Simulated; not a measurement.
**ZrIr₃: pressure against volume, fitted**

```
CELL_PARAMETERS angstrom
3.94000 0.00000 0.00000
0.00000 3.94000 0.00000
0.00000 0.00000 3.94000
ATOMIC_POSITIONS crystal
Zr 0.00000 0.00000 0.00000
Ir 0.00000 0.50000 0.50000
Ir 0.50000 0.00000 0.50000
Ir 0.50000 0.50000 0.00000
```

Atoms are numbered in the order listed.

The conventional cell has a = 3.940 Å, b = 3.940 Å, c = 3.940 Å, α = 90.00°, β = 90.00°, γ = 90.00°. Around Zr (atom 1) lie 12 Ir at 2.79 Å. Around Ir (atom 2) lie 4 Zr at 2.79 Å and 8 Ir at 2.79 Å.

The cell comes from COD entry 1523584, which wasn't checked; take it as a given geometry.

Spin polarisation is left out, and whether a magnetic state lies lower isn't shown here.

No spin–orbit coupling, which matters for the heavy atoms here.

Computed with DFT, LDA, all-electron LAPW, scalar-relativistic.

Sampling and basis: a Γ-centred 9×9×9 k mesh, Fermi–Dirac smearing of 0.03 eV, basis error target 1 meV/atom, no spin polarisation.

The cell is scaled evenly. Fractional coordinates are held (clamped ions).

```
V (Å³/atom)  P (GPa)
     14.373    13.48
     14.679     5.96
     14.985    -0.74
     15.138    -3.81
     15.291    -6.70
     15.444    -9.43
     15.597   -12.00
     15.902   -16.71
```

**Question.** Fit a third-order Birch–Murnaghan curve to the pressures.

**Answer.** P = (3B0/2)(y^(7/2) − y^(5/2))[1 + (3/4)(B0′ − 4)(y − 1)] with y = (V0/V)^(2/3) fits within 0.01 GPa for V0 = 14.949 Å³/atom, B0 = 312.8 GPa and B0′ = 4.72.

**Question.** Predict the pressure at the withheld volume, 16.208 Å³/atom.

**Answer.** There y = 0.9475, so the fit gives -20.91 GPa; the run gave -20.89 GPa.

Cost: 9 timed runs behind this (inputs of 4 atoms) needed 94 s to 2.8 min of wall time each (median 1.9 min), on one thread of Arm Neoverse V2 or Intel Xeon Platinum 8259CL (Skylake/Cascade Lake). Launch command: `dft run input.yaml --threads 1 --pin off --max-ram 4096MiB --backend cpu --events-out ev --progress --plain --runs-dir out`. The hosts were shared, so the times are rough. The program was a development build.
